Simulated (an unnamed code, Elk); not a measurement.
## Core holes on Na in Na₂S

```
CELL_PARAMETERS angstrom
0.00000 3.27350 3.27350
3.27350 0.00000 3.27350
3.27350 3.27350 0.00000
ATOMIC_POSITIONS crystal
Na 0.25000 0.25000 0.25000
Na 0.75000 0.75000 0.75000
S 0.00000 0.00000 0.00000
```

The cell is entry 4344366 of the Crystallography Open Database, unrelaxed.

Level of theory: DFT with LDA, scalar-relativistic, in Elk 11.2.3 (with local patches); a Γ-centred 6×6×6 k mesh, Fermi–Dirac smearing of 0.027 eV, R·Kmax = 7, lmax = 8, sphere radii Na 2.42, S 2.42 bohr, no spin polarisation. all-electron APW+lo with Dirac cores.

The Elk basis is close to the shipped one, so empty levels can be off by a tenth of an eV or more.

Part or all of an electron is taken from a core state of atom 1 (Na) and put into the lowest empty bands, so the cell stays neutral. The hole repeats at 4.6 Å and is shared by both spins, which makes its energy higher than that of a spin-polarised hole, most of all for deep s shells.

```
      hole  ground-state level below the valence top (eV)  ΔE per electron (eV)  level below the new Fermi level (eV)  valence charge drawn into the sphere (e)
0.25 in 1s                                        1021.35               1037.53                               1050.93                                     0.073
0.50 in 1s                                        1021.35               1050.72                                     ?                                     0.157
1.00 in 1s                                        1021.35               1076.77                               1128.76                                     0.378
```

Task: Give the missing entry: row "0.50 in 1s", column "level below the new Fermi level (eV)".

Result: 1076.93.

Task: What does the unnamed code give on PAW files with a hole dataset, in the same cell and mesh (cutoff 420 eV, files made under PBE, valence without spin)?

Result: 1s 1064.82 eV. The two programs treat the hole's spin and the core's relativity in different ways, so their absolute values needn't agree.

The p density of states in the atom's sphere (states/eV, from each run's Fermi level), which dipole absorption from the hole's shell reaches:

```tsv
E (eV)	ground state	whole hole
-1.0	0.077	0.009
-0.5	0.032	0.045
0.0	0.000	0.094
0.5	0.000	0.051
1.0	0.000	0.069
1.5	0.000	0.105
2.0	0.000	0.139
2.5	0.001	0.405
3.0	0.006	0.300
3.5	0.032	0.166
4.0	0.054	0.172
4.5	0.021	0.249
5.0	0.013	0.067
5.5	0.053	0.050
6.0	0.055	0.120
6.5	0.117	0.120
7.0	0.146	0.167
7.5	0.105	0.174
8.0	0.087	0.112
8.5	0.153	0.135
9.0	0.108	0.134
9.5	0.045	0.112
```

Wall time of the runs with 3 atoms in the input: unnamed code, 1.9 s. They ran on one thread of Intel Xeon 6975P-C (Granite Rapids). The hosts were shared, and the unnamed code was a development build.
